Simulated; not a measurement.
SiC with Ca replacing C, one structure, two calculations

Cell: a supercell of SiC (space group P6_3mc) built from an entry of the Crystallography Open Database (COD), with the ions relaxed around the defect (PBE).

Space group P3m1 (No. 156); a = 6.1900, c = 15.1700 Å, γ = 120.00°.

| site | Wyckoff | site symmetry | x | y | z |
| --- | --- | --- | --- | --- | --- |
| Si1 | 3d | .m. | 0.8257 | 0.6514 | 0.1084 |
| Si3 | 1b | 3m. | 0.3333 | 0.6667 | 0.1210 |
| Si5 | 3d | .m. | 0.8315 | 0.6630 | 0.6270 |
| Si7 | 1b | 3m. | 0.3333 | 0.6667 | 0.6277 |
| Si9 | 1a | 3m. | 0.0000 | 0.0000 | 0.3680 |
| Si10 | 3d | .m. | 0.9984 | 0.4992 | 0.2908 |
| Si13 | 3d | .m. | 0.1659 | 0.8341 | 0.7882 |
| Si16 | 1c | 3m. | 0.6667 | 0.3333 | 0.7903 |
| Si17 | 1a | 3m. | 0.0000 | 0.0000 | 0.9525 |
| Si18 | 3d | .m. | 0.0024 | 0.5012 | 0.9488 |
| Si21 | 3d | .m. | 0.1679 | 0.8321 | 0.4651 |
| Si24 | 1c | 3m. | 0.6667 | 0.3333 | 0.4602 |
| C25 | 3d | .m. | 0.8299 | 0.6597 | 0.9868 |
| C27 | 1b | 3m. | 0.3333 | 0.6667 | 0.9949 |
| C29 | 3d | .m. | 0.8291 | 0.6582 | 0.5038 |
| C31 | 1b | 3m. | 0.3333 | 0.6667 | 0.5051 |
| Ca | 1a | 3m. | 0.0000 | 0.0000 | 0.2180 |
| C34 | 3d | .m. | 0.9997 | 0.4998 | 0.1637 |
| C37 | 3d | .m. | 0.1660 | 0.8340 | 0.6653 |
| C40 | 1c | 3m. | 0.6667 | 0.3333 | 0.6686 |
| C41 | 1a | 3m. | 0.0000 | 0.0000 | 0.8288 |
| C42 | 3d | .m. | 0.0030 | 0.5015 | 0.8270 |
| C45 | 3d | .m. | 0.1712 | 0.8288 | 0.3357 |
| C48 | 1c | 3m. | 0.6667 | 0.3333 | 0.3335 |

One atom of each set is listed.

First run. Method: Kohn–Sham DFT, PBE, plane waves and PAW, scalar-relativistic, 420 eV cutoff, Γ-centred 4×4×2 k-points, Fermi–Dirac smearing 0.01 eV, cell charge -2.

```
site  V_zz (10²¹ V/m²)     η
 Si1             -4.10  0.37
 Si5             -0.28  0.72
 Si9             -8.16  0.00
Si10             -0.64  0.39
Si17              0.23  0.00
Si18             -0.75  0.32
Si21              2.35  0.81
 C25             -0.43  0.94
 C29              0.42  0.54
  Ca             -5.49  0.00
 C34             -0.93  0.66
 C40             -0.40  0.00
 C42             -0.43  0.13
 C45              0.98  0.34
```

Second run. The same atoms and settings, except that the functional is r2SCAN and the cutoff is 500 eV.

**Question.** Given the first result, estimate the second.

**Answer.** 

```json
{"site": "Si1", "V_zz": "-4.23", "η": "0.39", "change of V_zz": "-0.13"}
{"site": "Si5", "V_zz": "-0.29", "η": "0.77", "change of V_zz": "-0.01"}
{"site": "Si9", "V_zz": "-8.52", "η": "0.00", "change of V_zz": "-0.36"}
{"site": "Si10", "V_zz": "-0.57", "η": "0.43", "change of V_zz": "+0.07"}
{"site": "Si17", "V_zz": "0.39", "η": "0.00", "change of V_zz": "+0.16"}
{"site": "Si18", "V_zz": "-0.69", "η": "0.36", "change of V_zz": "+0.06"}
{"site": "Si21", "V_zz": "2.36", "η": "0.79", "change of V_zz": "+0.01"}
{"site": "C25", "V_zz": "-0.46", "η": "0.86", "change of V_zz": "-0.03"}
{"site": "C29", "V_zz": "0.44", "η": "0.63", "change of V_zz": "+0.02"}
{"site": "Ca", "V_zz": "-5.53", "η": "0.00", "change of V_zz": "-0.04"}
{"site": "C34", "V_zz": "-0.96", "η": "0.60", "change of V_zz": "-0.03"}
{"site": "C40", "V_zz": "-0.43", "η": "0.00", "change of V_zz": "-0.03"}
{"site": "C42", "V_zz": "-0.47", "η": "0.13", "change of V_zz": "-0.04"}
{"site": "C45", "V_zz": "1.03", "η": "0.35", "change of V_zz": "+0.05"}
```

The largest change of V_zz is on Si9, from -8.16 to -8.52. In per cent, |V_zz| changes by 0 to +4 on Si, +1 on Ca (all sites that start above 2). The table leaves out 10 of the 24 sites, with |V_zz| up to 0.61; their tensors move by 0.03 at most along any direction. The statements above cover all sites.

The run isn't spin-polarised, and a state with spin may lie lower. The defect repeats with the cell of 48 atoms, so it feels its images: sites between two images don't show the values beside a lone defect, and zeros or small values of η there can come from the images' arrangement. C and Si carry a gradient in the pure host already, so the values there aren't the defect's effect alone. The relaxation keeps the site symmetry 3m of the start, so the impurity can move only along its axis; a distortion that would localise the partly filled state isn't explored. A uniform background compensates the cell's charge. The defect cell has no gap above 0.1 eV on its mesh, so the values can hang on the smearing and the k-mesh.

Of two timed runs behind this (inputs of 48 atoms), the shorter took 94 s of wall time and the longer 6 min, on one thread of Intel Xeon 6975P-C (Granite Rapids). Launch command: `dft run input.yaml --threads 1 --pin off --max-ram 3072MiB --backend cpu --events-out ev --progress --plain --runs-dir out`. The machines were shared, and the program was a development build.
